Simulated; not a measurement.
A film clamped to a substrate in BiTe₃

These are results of DFT PBE, scalar-relativistic, plane waves, PAW, not measurements. The runs took a 420 eV cutoff, a Γ-centred 12×12×12 mesh and Gaussian smearing (0.15 eV). Spin–orbit coupling is left out, which can shift energies with elements as heavy as these. No spin polarisation. Energies are free energies at this smearing, counted from the undisturbed cell; pressure is positive in compression.

The starting cell (relaxed at this level; it needn't be the usual structure):

```
CELL_PARAMETERS angstrom
2.15703 1.24536 8.29677
-2.15703 1.24536 8.29677
0.00000 -2.49073 8.29677
ATOMIC_POSITIONS crystal
Bi 0.39276 0.39276 0.39276
Te 0.22338 0.22338 0.22338
Te 0.97757 0.97757 0.97757
Te 0.80478 0.80478 0.80478
```

The cell (4 atoms, V0 = 133.73 Å³) is strained by p along both x and y and by q along z, fractional coordinates fixed. τp = (1/V0) ∂E/∂p = (σxx + σyy)(1 + p)(1 + q) and τq = (1/V0) ∂E/∂q = σzz(1 + p)², with tension positive.

```
     p q  ΔE (meV/atom)  τp (GPa)  τq (GPa)
 0.000   0.000           0.00     -0.02     -0.02
-0.050   0.000          47.89     -9.67     -5.23
 0.050   0.000          38.18      6.94      3.56
 0.000  -0.050          23.55     -4.93     -4.62
 0.000   0.050          20.30      3.78      3.77
```

Get the second derivatives of the energy density.

Central differences give A = ∂τp/∂p = 166 GPa (C11 + C22 + 2 C12), C = ∂τq/∂q = 84 GPa (C33) and the cross term B = ∂τq/∂p = 88 GPa (C13 + C23); ∂τp/∂q = 87 GPa must equal B, and any difference shows higher-order terms. Steps this large leave an error of some per cent of A or C in all of these, which can swamp a small B. The ions are clamped.

A film of this crystal grows with z along the normal on a substrate that imposes p. How does its thickness respond, and what does the misfit cost?

Count p and q from the stress-free cell. A free surface needs τq = 0, so q = −(B/C) p = -1.05 p. The energy density left is (A − B²/C) p²/2 = M p², with the biaxial modulus M = 37 GPa; a misfit of 1 % costs 0.77 meV/atom, against 1.73 meV/atom if the thickness were held.

Forces appear on the atoms along this scan, and letting them relax would lower the energy and soften the response. In a metal these slopes depend on the k mesh and the smearing.

Letting the thickness adjust removes more than half of the misfit energy, because the in-plane and normal strains are strongly coupled. The film thins under in-plane tension by about the same fraction as it is stretched along each in-plane axis, which offsets only about half of the area change, so its volume still grows.

The coordinates suggest why: the atomic planes are almost evenly spaced along z, with no van der Waals gap to take up the normal strain cheaply. Stretching the plane lengthens the slanted contacts between planes, and a smaller spacing shortens them again. The stiff response along z therefore shouldn't be carried over to the familiar layered Bi₂Te₃, whose gaps make it softer in that direction.

For both strains, compression costs more than equal tension, as expected from the steep rise of Pauli repulsion at short distances. A single modulus thus hides a sign dependence at large misfit. The positive modulus shows resistance to this biaxial strain, not stability against shear or decomposition into Bi₂Te₃ and tellurium.

Cost: 14 of the runs behind this (PBE single point; inputs of 4 atoms) took 33 to 72 s of wall time each (median 39 s), on 1 to 2 threads of Intel Xeon Platinum 8259CL (Skylake/Cascade Lake) or Intel Xeon Platinum 8488C (Sapphire Rapids). Launch command of the longest: `dft run input.yaml --threads 1 --pin off --max-ram 2560MiB --backend cpu --events-out ev --progress --plain --runs-dir out`. The hosts were shared, and the program was a development build.
